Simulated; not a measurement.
SCF settings and convergence: TiGa$_{3}$

We look at TiGa$_{3}$: a measured crystal structure (space group I4/mmm), with 4 atoms per cell. Source: COD entry 1533859; the sample's temperature and pressure aren't taken into account, and it need not be the stable phase.

```yaml
crystal:
  lattice:
    - [-1.89750, 1.89750, 4.37400]
    - [1.89750, -1.89750, 4.37400]
    - [1.89750, 1.89750, -4.37400]
  atoms:
    - { symbol: Ga, position: [0.50000, 0.50000, 0.00000] }
    - { symbol: Ga, position: [0.75000, 0.25000, 0.50000] }
    - { symbol: Ga, position: [0.25000, 0.75000, 0.50000] }
    - { symbol: Ti, position: [0.00000, 0.00000, 0.00000] }
```

Site labels below count the atoms in this order, from 1.

Computed with DFT, PBE, PAW, plane waves, scalar-relativistic (development build ahead of 0.2.0).

- Plane-wave cutoff: 420 eV
- k-point mesh: 8×8×11 (Γ-centred)
- Occupations: Fermi–Dirac smearing, 0.1 eV
- Spin: off

The starting density is a sum of atomic densities corrected by a trained network, so it is already close to self-consistency.

The mesh has less symmetry than the lattice, which lowers the symmetry of the run.

Command:
```sh
dft run input.yaml --threads 2 --pin off --max-ram 5120MiB --backend cpu --events-out ev --progress --plain --runs-dir out
```

Machine: 2 threads of Arm Neoverse V2 (shared host).

Each row changes the named settings. The search for lower states is off throughout, and rows that name a mixer don't switch to direct minimisation unless they say so. “A, then B” is a new run with the settings A changed by B. Counts include iterations that the program adds to test a close or to solve more bands, and some failed runs stop two short of their limit.

| settings | iteration limit | outcome | wall time (s) | result against the default run |
| --- | --- | --- | --- | --- |
| default SCF settings | default | converged in 6 iterations | 8.6 | reference |
| Broyden, β 0.1, history 8, no preconditioner | 70 | converged in 9 iterations | 11 | the same free energy |
| Fermi–Dirac width 0.003 eV, no switch to direct minimisation | 70 | converged in 6 iterations | 8.5 | free energy shifted by +6.6 meV/atom, zero-width estimate shifted by +0.1 meV/atom, forces change by up to 0.001 eV/Å, pressure 1.1 GPa against 1.2 |
| linear mixing, β 0.7, no preconditioner | 70 | cut off at the time limit after 26 iterations | 260 | cycles |
| linear mixing, β 0.2, Kerker | 70 | converged in 40 iterations | 26 | the same free energy |
| one k-point (Gamma), no switch to direct minimisation | 70 | converged in 11 iterations | 0.48 | free energy shifted by +1895 meV/atom, forces change by up to 0.002 eV/Å, pressure 11.9 GPa against 1.2 |
| Broyden, β 0.7, preconditioner Kerker scaled by the density of states | 70 | converged in 6 iterations | 8.7 | the same free energy |
| iteration limit 15 | 15 | converged in 6 iterations | 8.7 | the same free energy |
| 2 bands beyond the filled ones | 70 | converged in 7 iterations | 8.4 | the same free energy |
| 1 band beyond the filled ones | 70 | converged in 7 iterations | 8.3 | the same free energy |

With the default settings (MSR1 mixing, preconditioner Kerker) the run converges, with no gap on the k-mesh. At the default threshold and band count the same state takes 6 iterations at best (“default SCF settings”) and 40 at worst (“linear mixing, β 0.2, Kerker”). 1 of 10 runs gave no result.
